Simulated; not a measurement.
# CaH2O2 (Portlandite) (P-3m1) in the unnamed code: a series of runs

One crystal, CaH2O2 (Portlandite), is run at these levels: HSE06, PBE0; tasks: band structure.

Program: the unnamed code. These are calculated values, not measurements. Logs are shortened: lines on timing, memory, paths and dates and some standing lists are left out, and cuts for length are marked.

## (1) The crystal as given

Symmetry: P-3m1, No. 164, trigonal system. The conventional cell has a = 3.589 Å, b = 3.589 Å, c = 4.911 Å, α = 90.00°, β = 90.00°, γ = 120.00°. Ca (site symmetry -3m) has 6 O at 2.37 Å as nearest neighbours. O (site symmetry 3m) has 1 H at 0.95 Å as nearest neighbours. H (site symmetry 3m) is surrounded by 1 O at 0.95 Å.

## (2) Band structure, HSE06

input

```
crystal:
  lattice:
    - [3.589, 0.0, 0.0]
    - [-1.7945, 3.1081651742, 0.0]
    - [0.0, 0.0, 4.911]
  atoms:
    - { symbol: Ca, position: [0.0, 0.0, 0.0] }
    - { symbol: O, position: [0.6666666667, 0.3333333333, 0.2341] }
    - { symbol: O, position: [0.3333333333, 0.6666666667, 0.7659] }
    - { symbol: H, position: [0.6666666667, 0.3333333333, 0.4285] }
    - { symbol: H, position: [0.3333333333, 0.6666666667, 0.5715] }
hamiltonian:
  xc: hse06
  pseudopotentials: { kind: paw }
kpoints:
  mp_grid: { grid: [6, 6, 4] }
  band_path:
    path:
      - [[0.0, 0.0, 0.0], [0.5, 0.0, 0.0], [0.3333333333, 0.3333333333, 0.0], [0.0, 0.0, 0.0], [0.0, 0.0, 0.5], [0.5, 0.0, 0.5], [0.3333333333, 0.3333333333, 0.5], [0.0, 0.0, 0.5]]
      - [[0.5, 0.0, 0.5], [0.5, 0.0, 0.0]]
      - [[0.3333333333, 0.3333333333, 0.0], [0.3333333333, 0.3333333333, 0.5]]
    npoints: 4
scf:
  occupations: { method: fermi_dirac, width: 0.05 }
  n_extra_bands: 12
output:
  forces: true
  stress: true
  eigenvalues: true
  fatbands: false
  write_density: true
  write_potential: true
  elf: true
  volumetric_format: npy
```

Potentials or basis: unnamed-code PAW.

Standard output:

```text
Warning: output.stress: scf.convergence.dr2_threshold = 1e-7 eV (the SCF's general default) is looser than the 5e-10 eV advised for a printed stress (1e-10 eV for each atom of the cell: 5). What an SCF threshold leaves in a stress goes as its square root, and in the free energy as the threshold itself, and one threshold admits the most on a small cell: of the crystals measured, under no hybrid functional and no lock of the moments, on runs that ended without the residual-converged pass, on stresses that held no estimate of that error, the worst erred by over 100 MPa in a component at 1e-7 eV an atom and by under 5 at 1e-10. Set scf.convergence.dr2_threshold to 5e-10 eV or tighter. The threshold is an SCF's pass mark: one that does not reach it within its budget of iterations ends unconverged, or closes short of it on a stop that the run arms, and scf.convergence.dr2_threshold's page says what that costs each kind of run
Warning: output.stress: scf.exx.energy_threshold = 1e-6 eV is looser than the 5e-8 eV advised for a stress under a hybrid functional (1e-8 eV for each atom of the cell: 5). Every SCF of the exchange loop can meet its threshold on dr2 while the loop round them stops early: no threshold on dr2 bounds what that leaves in the stress. Set scf.exx.energy_threshold to 5e-8 eV or tighter. The threshold is the loop's pass mark: a loop that does not reach it within its budget of cycles ends unconverged, and scf.exx.energy_threshold's page has the law
scf.n_extra_bands = 12 over 12 filled bands (N_el = 24.0): the run solves 24 bands
GPUs: using 1 of 1 available (devices: 1).
Engine: dft, x86_64-unknown-linux-gnu
Pseudopotentials: kind: paw
Pseudopotential: Ca, paw, valence charge 10, recommended cutoff 420 eV (normal), Ca.paw
Pseudopotential: O, paw, valence charge 6, recommended cutoff 420 eV (normal), O.paw
Pseudopotential: H, paw, valence charge 1, recommended cutoff 420 eV (normal), H.paw
Functional definition: HSE06
  parameter a = 0.25
  parameter omega = 0.11/bohr
  exchange = pbe_x - a*pbe_x_sr(omega) + a*exact_x_sr(omega)
  correlation = pbe_c
device memory: the entry about to start is reckoned to put 0.7 GiB on a device that reports 70.8 GiB free (of which the cap on the GPU budget leaves the run 18.0 GiB)
GPU FFT provider: cuFFT
GPU libraries: cuBLAS 13.8.2, cuFFT 12.4.0, cuSOLVER 12.3.4
Crystal: 5 atoms, lattice volume = 54.783 Å³
Basis set: ecut = 420 eV, 1055 PW (Γ), exchange–correlation on 48×48×72 points (8 copies of the dense FFT grid, shifted against one another)
Bands: 24, of which v1, the nominal top of the filled ones, is band 12 counted from 1 (11 counted from 0)
Symmetry: 12 space group operations
Space group: P-3m1 (ITA 164), of the structure as read, at distance tolerance 3.8e-5 Å
k-points: 24 of 144
Non-local potential: Ca, projectors of the file, l = 0: 3, l = 1: 2, l = 2: 2
Non-local potential: O, projectors of the file, l = 0: 2, l = 1: 2, l = 2: 1
Non-local potential: H, projectors of the file, l = 0: 2, l = 1: 1
PAW form: soft (Blöchl's): semilocal exchange-correlation on the pseudo side does not see the compensation charge
PAW frozen core: Ca, regenerated for the run's functional, and the local potential with it (the file was generated under x = pbe(κ = 0.804, μ = 0.2195149727645171), c = pbe(β = 0.06672455060314922))
PAW frozen core: O, regenerated for the run's functional, and the local potential with it (the file was generated under x = pbe(κ = 0.804, μ = 0.2195149727645171), c = pbe(β = 0.06672455060314922))
PAW one-centre angular grid: Ca, 110 points (default); XC on 64 Gauss nodes
PAW one-centre angular grid: O, 110 points (default); XC on 96 Gauss nodes
PAW one-centre angular grid: H, 110 points (default); XC on 64 Gauss nodes
Initial density: superposition of atomic densities (neutral atoms: chi_scale 0, normalization atom), corrected by the library's trained network
Initial wavefunctions: pseudopotential atomic-orbital guess
GPU buffer pool allocated for 20736 grid points (all kernels)
GPU transforms: local potential and band sums: pruned to the plane-wave sphere, on 24×24×36
Functional: x = pbe(κ = 0.804, μ = 0.2195149727645171), c = pbe(β = 0.06672455060314922), warm-up for x = pbe(κ = 0.804, μ = 0.2195149727645171) + 0.25 (exact − pbe) at short range (hse, ω = 0.20786987370883472 Å⁻¹), c = pbe(β = 0.06672455060314922); HSE06 as pw.x's `hse` composes it (authors' and Libxc's form: `xc: wpbeh`)
SCF iter   1: F=—  HF=-2987.945863 eV  |F-HF|=—  |Δ(HF+E_count)|=         —  Δρ=9.02e-4  dr2=1.24e-4  ethr=1.77e-3  ⟨swp⟩=2.0  Hψ=4187  notcnv=0
preconditioner: auto → none  [insulator: Δε(μ)=4.262 eV  Ē_g=20.263 eV  σ=0.050 eV  W_gap=1.00  n_scr=8 (ndim 8)  ℏωp=23.5 eV  f_vac=0.055  D(μ)=0.00/eV (n_scr^D=0)]
SCF iter   2: F=-2987.944973 eV  HF=-2987.945100 eV  |F-HF|=1.27e-4  |Δ(HF+E_count)|=   7.63e-4  Δρ=4.54e-4  dr2=2.71e-5  ethr=5.16e-7  ⟨swp⟩=4.8  Hψ=1330  notcnv=0  defer=6
SCF 1 stopped early in 2 iterations: F = -2987.944973 eV  dr2 = 2.71e-5
device memory: the entry about to start is reckoned to put 1.2 GiB on a device that reports 70.2 GiB free (of which the cap on the GPU budget leaves the run 18.0 GiB)
GPU FFT provider: cuFFT
GPU libraries: cuBLAS 13.8.2, cuFFT 12.4.0, cuSOLVER 12.3.4
Initial density: handed on by an earlier stage of this run
Initial wavefunctions: those handed on with the density
GPU buffer pool allocated for 20736 grid points (all kernels)
GPU transforms: local potential and band sums: pruned to the plane-wave sphere, on 24×24×36
Functional: x = pbe(κ = 0.804, μ = 0.2195149727645171) + 0.25 (exact − pbe) at short range (hse, ω = 0.20786987370883472 Å⁻¹), c = pbe(β = 0.06672455060314922); HSE06 as pw.x's `hse` composes it (authors' and Libxc's form: `xc: wpbeh`)
Exchange kernel: α = 0.2500, screened, ω = 0.2079 Å⁻¹, Wigner–Seitz truncation, v(0) = 1045.6339 eV·Å³, q-mesh 6×6×4, nearest image of the exchange supercell L = 19.64 Å, pair-density grid 18×18×24, without the augmentation charges, whose exchange is taken in its separable form by FFT convolution over the k-point mesh (sized by the pseudopotential files, 24×24×36 at the most), smooth part of the exact exchange by density-matrix convolution in up to 2.26 GiB of GPU memory as planned if the GPU has room (build and FFT work areas not counted)
Frozen-core exchange: fock
SCF iter   1: F=—  HF=-2988.496164 eV  |F-HF|=—  |Δ(HF+E_count)|=         —  Δρ=7.07e-3  dr2=3.59e-2  ethr=1.13e-6  ⟨swp⟩=7.6  Hψ=2839  notcnv=0
preconditioner: auto → none  [insulator: Δε(μ)=6.037 eV  Ē_g=23.017 eV  σ=0.050 eV  W_gap=1.00  n_scr=8 (ndim 8)  ℏωp=23.5 eV  f_vac=0.057  D(μ)=0.00/eV (n_scr^D=0)]
SCF iter   2: F=—  HF=-2988.485669 eV  |F-HF|=—  |Δ(HF+E_count)|=   1.05e-2  Δρ=5.20e-3  dr2=6.17e-3  ethr=1.13e-6  ⟨swp⟩=4.0  Hψ=2207  notcnv=0
SCF iter   3: F=—  HF=-2988.490684 eV  |F-HF|=—  |Δ(HF+E_count)|=   5.01e-3  Δρ=2.05e-3  dr2=1.56e-3  ethr=1.13e-6  ⟨swp⟩=4.1  Hψ=1409  notcnv=0  defer=1
SCF iter   4: F=—  HF=-2988.490172 eV  |F-HF|=—  |Δ(HF+E_count)|=   5.11e-4  Δρ=7.30e-4  dr2=2.58e-4  ethr=1.13e-6  ⟨swp⟩=3.0  Hψ=965  notcnv=0
iter 5 solved again at ethr=2.85e-9 eV; its pass at ethr=8.18e-7 eV (dr2=6.84e-7 eV) is discarded
SCF iter   5: F=—  HF=-2988.490115 eV  |F-HF|=—  |Δ(HF+E_count)|=   5.71e-5  Δρ=6.02e-5  dr2=5.00e-5  ethr=2.85e-9  ⟨swp⟩=4.5  Hψ=2970  notcnv=0
eigensolver tolerance schedule calibrated: the retry pair's looser diagonalisation under-reported the residual by θ = 0.49 (0.20/decade); ethr = c·dr2/N_el runs at the constant in force after the calibration composes with the one it found (an armed cap, an earlier calibration), c = 2.5e-2
SCF iter   6: F=—  HF=-2988.490380 eV  |F-HF|=—  |Δ(HF+E_count)|=   2.64e-4  Δρ=4.49e-4  dr2=9.55e-5  ethr=1.40e-9  ⟨swp⟩=5.0  Hψ=2021  notcnv=0
SCF iter   7: F=-2988.490351 eV  HF=-2988.490351 eV  |F-HF|=6.44e-8  |Δ(HF+E_count)|=   2.87e-5  Δρ=1.64e-5  dr2=6.55e-7  ethr=1.40e-9  ⟨swp⟩=4.8  Hψ=1814  notcnv=0
SCF 2 stopped early in 7 iterations: F = -2988.490351 eV  dr2 = 6.55e-7
  Residual-converged pass: ⟨swp⟩=3.0  Hψ=956  notcnv=0  max |occ|·‖R‖ = 6.5e-6 eV (tolerance 6.7e-6 eV)  dr2=6.55e-7  dr2_onsite=1.76e-8  max |Δocc| = 0.0e0
hybrid outer 1: dexx = +7.613e-3 eV, tail = 1.38e-5 eV
GPU FFT provider: cuFFT
GPU libraries: cuBLAS 13.8.2, cuFFT 12.4.0, cuSOLVER 12.3.4
GPU buffer pool allocated for 20736 grid points (all kernels)
GPU transforms: local potential and band sums: pruned to the plane-wave sphere, on 24×24×36
Exchange kernel: α = 0.2500, screened, ω = 0.2079 Å⁻¹, Wigner–Seitz truncation, v(0) = 1045.6339 eV·Å³, q-mesh 6×6×4, nearest image of the exchange supercell L = 19.64 Å, pair-density grid 18×18×24, without the augmentation charges, whose exchange is taken in its separable form by FFT convolution over the k-point mesh (sized by the pseudopotential files, 24×24×36 at the most), smooth part of the exact exchange by density-matrix convolution in up to 2.26 GiB of GPU memory as planned if the GPU has room (build and FFT work areas not counted)
Frozen-core exchange: fock
SCF iter   1: F=—  HF=-2988.490404 eV  |F-HF|=—  |Δ(HF+E_count)|=         —  Δρ=3.63e-5  dr2=2.78e-7  ethr=2.87e-7  ⟨swp⟩=3.9  Hψ=1347  notcnv=0
preconditioner: auto → none  [insulator: Δε(μ)=5.992 eV  Ē_g=22.958 eV  σ=0.050 eV  W_gap=1.00  n_scr=8 (ndim 8)  ℏωp=23.5 eV  f_vac=0.065  D(μ)=0.00/eV (n_scr^D=0)]
SCF iter   2: F=—  HF=-2988.490404 eV  |F-HF|=—  |Δ(HF+E_count)|=   6.17e-8  Δρ=1.71e-5  dr2=6.88e-8  ethr=2.67e-10  ⟨swp⟩=4.2  Hψ=1422  notcnv=0
SCF iter   3: F=—  HF=-2988.490404 eV  |F-HF|=—  |Δ(HF+E_count)|=   1.91e-8  Δρ=6.69e-6  dr2=3.12e-8  ethr=4.89e-11  ⟨swp⟩=3.6  Hψ=1243  notcnv=0
SCF iter   4: F=-2988.490404 eV  HF=-2988.490404 eV  |F-HF|=1.64e-9  |Δ(HF+E_count)|=   8.55e-8  Δρ=2.55e-6  dr2=1.72e-9  ethr=1.25e-11  ⟨swp⟩=4.7  Hψ=1491  notcnv=0  defer=4
SCF 3 converged in 4 iterations: F = -2988.490404 eV  dr2 = 1.72e-9
  Residual-converged pass: ⟨swp⟩=3.0  Hψ=1058  notcnv=0  max |occ|·‖R‖ = 6.8e-7 eV (tolerance 7.0e-7 eV)  dr2=1.73e-9  dr2_onsite=5.46e-10  max |Δocc| = 0.0e0
hybrid outer 2: dexx = +1.311e-7 eV, tail = 8.06e-9 eV, Δε = 1.31e-3 eV (about 3.79e-5 eV left of the loop's levels), ΔF = 3.46e-3 eV/Å (tail 3.38e-4)
device memory: the entry about to start is reckoned to put 0.5 GiB on a device that reports 67.2 GiB free (of which the cap on the GPU budget leaves the run 18.0 GiB)
NSCF: frozen V_eff on 39 k-points, pencils in batches of 32, up to order 108
hybrid SCF converged: 2 outer / 11 inner (+2 warm-up), last move |dexx| = 1.31e-7 eV, tail = 8.06e-9 eV
Stability not checked: this state was not tested for a lower state beside it, because the functional holds exact exchange (a hybrid, or Hartree-Fock), whose exchange loop this test does not read (fock_operator; see scf.lower_state_search)
Free energy (F): -2988.490404 eV
Frozen-core exchange: fock
Harris-Foulkes:  -2988.490404 eV  (|F-HF|=1.64e-9)
Internal energy: -2988.490404 eV  (E = F + TS)
E sigma→0 (E₀):  -2988.490404 eV
Fermi energy:    4.641923 eV
--- Per-component energies (eV) ---
  E_band       = -253.814449
  E_kinetic    = 662.192700
  E_local      = -1674.948023  (includes V_loc(G=0)·N_el)
  E_nonlocal   = 160.922707
  E_hartree    = 584.780914
  E_xc         = -243.816989
  E_vxc        = -305.578637  (∫ρ·V_xc dr)
  E_exx        = -71.796845  (= α·E_x^exact, valence–valence)
  E_paw        = -1166.326961  (= ΣΔE_a)
  E_vpaw       = -122.375031  (= ΣTr[D̂ρ^β])
  E_aug_tail   = 0.002411  (compensation charges beyond the density's cutoff)
  E_ewald      = -1239.294773
  E_core_change = -0.205545  (= ΣΔE_core)
  E_smearing   = -0.000000  (= −TS)
  E_closure    = -0.000000  (closes the sum)
  Σ components = -2988.490404   (vs F -2988.490404, Δ=0.00e0)
--- Forces (eV/Å), atoms counted from 1 ---
  atom   1  Ca     0.00000000     0.00000000     0.00000000
  atom   2  O     -0.00000000    -0.00000000    -0.28884357
  atom   3  O      0.00000000     0.00000000     0.28884357
  atom   4  H      0.00000000    -0.00000000     0.20565456
  atom   5  H     -0.00000000     0.00000000    -0.20565456
  max |Σ_I F_I| component: 1.45e-19 eV/Å
--- Stress (GPa, compression-positive) ---
        0.186657       0.000000       0.000000
       -0.000000       0.186657       0.000000
        0.000000       0.000000       1.255301
  P = ⅓ Tr σ = 0.5429 GPa (5.429 kbar)
--- Band table (eV; the first three rows and the last of 24) ---
  k-point 0: bands = ["-37.8558", "-18.1254", "-17.2905", "-17.2905", "-17.1957", "-15.8068", "-4.0929", "-1.9554", "0.4579", "0.4579", "1.6111", "1.6111", "7.6027", "11.3649", "11.8569", "11.8569", "11.8580", "13.7068", "13.7068", "16.7351", "19.3886", "19.3886", "20.9816", "21.6364"]
  k-point 1: bands = ["-37.8557", "-18.2221", "-17.2902", "-17.2902", "-16.9903", "-15.9248", "-3.8390", "-2.3364", "0.5322", "0.5322", "1.5146", "1.5146", "8.2546", "11.1292", "11.7598", "11.7598", "12.1845", "13.8293", "13.8293", "16.0271", "19.4293", "19.7551", "19.7551", "20.7128"]
  k-point 2: bands = ["-37.8555", "-18.2987", "-17.2900", "-17.2900", "-16.7562", "-16.0917", "-3.2905", "-3.0049", "0.6240", "0.6240", "1.4008", "1.4008", "9.1803", "10.8795", "11.6673", "11.6673", "12.0206", "13.9569", "13.9569", "16.2514", "17.6256", "19.9445", "20.1083", "20.1083"]
  k-point 23: bands = ["-37.8102", "-18.0883", "-18.0883", "-17.4469", "-16.1728", "-16.1728", "-3.0112", "-3.0112", "0.5072", "0.5072", "0.5416", "0.7474", "11.7244", "11.7244", "12.1528", "12.8095", "12.8857", "12.8857", "14.2096", "14.2096", "17.6141", "17.6141", "17.9963", "22.7002"]
```

It took 39 s on 1 × NVIDIA H100 80GB HBM3 with 2 threads of AMD EPYC 7R13 (Zen 3), shared host; peak memory 2.1 GiB.

What came out:

- Free energy: -2988.4904 eV
- Pressure: 0.5 GPa
- Largest force: 0.289 eV/Å
- Band gap on the k mesh: 5.99 eV, direct
- Band gap along the path: 5.99 eV, direct

Forces on the atoms (eV/Å):
```
Ca   0.000  0.000  0.000
O    0.000  0.000 -0.289
O    0.000  0.000  0.289
H    0.000  0.000  0.206
H    0.000  0.000 -0.206
```

Levels at the corners of the path, in eV from the valence-band top:
```csv
point,band 9,band 10,band 11,band 12,band 13,band 14,band 15,band 16
Γ,-1.15,-1.15,0.00,0.00,5.99,9.75,10.25,10.25
M,-1.98,-0.89,-0.73,-0.63,8.02,9.37,9.70,11.57
K,-1.66,-1.25,-1.25,-0.22,8.89,9.23,9.23,11.48
Γ,-1.15,-1.15,0.00,0.00,5.99,9.75,10.25,10.25
A,-0.99,-0.99,-0.21,-0.21,7.57,9.27,10.06,10.06
L,-1.36,-1.01,-0.99,-0.35,8.90,9.80,10.32,11.11
H,-1.10,-1.10,-1.07,-0.86,10.11,10.11,10.54,11.20
A,-0.99,-0.99,-0.21,-0.21,7.57,9.27,10.06,10.06
L,-1.36,-1.01,-0.99,-0.35,8.90,9.80,10.32,11.11
M,-1.98,-0.89,-0.73,-0.63,8.02,9.37,9.70,11.57
K,-1.66,-1.25,-1.25,-0.22,8.89,9.23,9.23,11.48
H,-1.10,-1.10,-1.07,-0.86,10.11,10.11,10.54,11.20
```

Caveat: the pressure holds a Pulay correction of +0.4 GPa for the finite cutoff; the PAW data sets come from PBE, with cores solved anew for the run's functional, which leaves a small shift of forces and pressure; the thresholds are loose for stress.

(Part 1 of 2 ends here.)
